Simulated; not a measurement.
In2Au:

```
CELL_PARAMETERS angstrom
0.00000 3.25100 3.25100
3.25100 0.00000 3.25100
3.25100 3.25100 0.00000
ATOMIC_POSITIONS crystal
Au 0.00000 0.00000 0.00000
In 0.75000 0.75000 0.75000
In 0.25000 0.25000 0.25000
```

Base run:

* Program: an electronic-structure code
* Functional: r2SCAN
* Potentials or basis: built-in PAW
* Cutoff: 500 eV
* Density cutoff: 2000 eV
* k mesh: 7 × 7 × 7
* Occupations: fermi-dirac, width 0.05 eV
* Spin: no spin polarisation

Its results: band gap on the k mesh none (metal or under the smearing width); pressure 2.5 GPa.

Task: The run is repeated on the same cell with these changes: functional from r2SCAN to BLYP; cutoff from 500 eV to 420 eV; density cutoff from 2000 eV to 1680 eV. What comes out?

Result: Band gap on the k mesh none (metal or under the smearing width); pressure 12.3 GPa.

Caveats: the PAW data sets come from PBE, with cores solved anew for the run's functional, which leaves a small shift of forces and pressure; the potentials were made for another functional, which shifts forces and pressure (some runs).

Not every run made on this cell is shown here.

Wall time of the runs with 3 atoms in the input: BLYP band structure, 4.3 s; r2SCAN band structure, 8.1 s. They ran on 2 threads of Arm Neoverse V2. Each time covers all that its run computed. The hosts were shared with other jobs. The program was a development build.
